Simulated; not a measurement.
LuSb: changes ranked by their effect on the pressure

```
CELL_PARAMETERS angstrom
0.00000 3.03933 3.03933
3.03933 0.00000 3.03933
3.03933 3.03933 0.00000
ATOMIC_POSITIONS crystal
Lu 0.00000 0.00000 0.00000
Sb 0.50000 0.50000 0.50000
```

Atoms are numbered in the order listed.

The conventional cell has a = 6.079 Å, b = 6.079 Å, c = 6.079 Å, α = 90.00°, β = 90.00°, γ = 90.00°. Around Lu (atom 1) lie 6 Sb at 3.04 Å. Around Sb (atom 2) lie 6 Lu at 3.04 Å.

The cell is the one relaxed in the Materials Project (mp-516), not relaxed further here; entries there can be hypothetical.

All numbers below come from DFT, PBEsol, all-electron LAPW, scalar-relativistic.

Numerical set-up: a Γ-centred 12×12×12 k mesh, Fermi–Dirac smearing of 0.03 eV, basis error target 1 meV/atom, no spin polarisation.

Spin–orbit coupling is off unless a change turns it on.

In this reference run the pressure is -2.5 GPa (positive in compression). Each change below is made alone, on the same k mesh, with fractional coordinates held unless an atom is moved; x, y and z are the Cartesian axes.

(1) Order the changes by the shift of the pressure, most negative first.
A. functional r2scan
B. volume scaled by 0.97
C. atom 1 (Lu) moved by (0.0693, 0.0693, 0.0693) Å
D. x and y strained by +1 %, z held
E. z strained by -1 % at fixed volume
F. functional lda

Answers

(1) F (-2.2 GPa), D (-1.1 GPa), E (0.0 GPa), C (+0.3 GPa), B (+1.9 GPa), A (+2.4 GPa).

Time and hardware: 7 timed runs behind this (inputs of 2 atoms) took 13 s to 2.3 min of wall time each (median 43 s), on one thread (processor not recorded). Launch command: `dft run input.yaml --threads 1 --pin off --max-ram 2048MiB --backend cpu --events-out ev --progress --plain --runs-dir out`. The program was a development build.
